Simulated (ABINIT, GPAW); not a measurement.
# Measured and computed band gap of 6 crystals

Computed band gap (eV) beside measured values. Gaps hold for the cell as given (a database cell, not always the measured one). They are the smaller of the mesh's gap and, where one was run, the band path's. Brackets give the space group and the cell's volume in Å³ per atom. Spin polarisation and spin-orbit coupling are off unless named.

- PBE: GPAW (GPAW PAW data sets (gpaw-data 1.2.1)) for BAs, MgO, SiC, C, Si; ABINIT (JTH PAW PBE v2.0) for SnO2; cutoffs 600 to 800 eV; k meshes of 288 to 2197 points
- LDA: GPAW (the program's PAW data sets (release 1.2.1) made for this functional) for BAs, MgO, SiC, C, Si; ABINIT (JTH PAW LDA v2.0) for SnO2; cutoffs 600 to 800 eV; k meshes of 288 to 2197 points
- r2SCAN: GPAW (GPAW PAW data sets (gpaw-data 1.2.1), made for PBE); cutoffs 600 to 800 eV; k meshes of 288 to 2197 points

| crystal | measured | T (K) | source | PBE | LDA | r2SCAN |
| --- | --- | --- | --- | --- | --- | --- |
| BAs (F-43m; 13.63) | 2.02 | 300 | [1] | 1.18 | ? | 1.37 |
| MgO (Fm-3m; 9.22) | 7.83 | - | [2] | 4.89 | ? | 5.80 |
| SiC (F-43m; 10.35) | 2.4 | - | [3] | 1.35 | 1.31 | 1.74 |
| C (Fd-3m; 5.67) | 5.5 | - | [4] | 4.13 | 4.10 | 4.34 |
| SnO2 (P4_2/mnm, 6 atoms; 11.92) | 3.6 | - | [5] | 1.28 | ? | 2.02 |
| Si (Fd-3m; 20.16) | 1.1 | - | [6] | 0.58 | 0.49 | 0.78 |

Measured values as reported or quoted in: [1] arxiv:1911.04914. [2] arxiv:0908.1581. [3] pmc:7200658, doi:10.1038/s41598-020-64415-4. [4] arxiv:1902.02958. [5] pmc:6679235, doi:10.3390/ma12142315. [6] arxiv:1111.5263. A dash under T means that the source gives none. Most values rest on one paper, and a large miss can be the paper's sample or method. Measured gaps of wide-gap crystals can be optical edges, which lie under the fundamental gap.

Problem. What would LDA give where the table is open?

Solution. BAs 1.13; MgO 4.80; SnO2 1.13 eV. Over all rows, as printed, its mean signed error is -1.58 eV and its mean absolute error 1.58 eV. Semilocal Kohn-Sham gaps usually fall short of quasiparticle gaps. The runs are for a static lattice, while the measurements hold temperature and zero-point motion. No column holds spin-orbit coupling, which bears on the band edges of BAs. LDA stands for any of its common fits to the electron gas. Columns can differ in programs, potentials, cutoffs and task within a row, which adds scatter of its own. Where several set-ups ran one level, the entry is one near their median; a run lay far from it for MgO.

Time and hardware: wall time on one thread of various Arm Neoverse and Intel Xeon processors. For example: PBE band structure in GPAW (5 runs, 2 atoms), 15 to 29 s each; LDA band structure in GPAW (5 runs, 2 atoms), 13 to 31 s each; r2SCAN band structure in GPAW (5 runs, 2 atoms), 32 to 81 s each. Each time covers all that its run computed. The hosts were shared, so the times are rough.
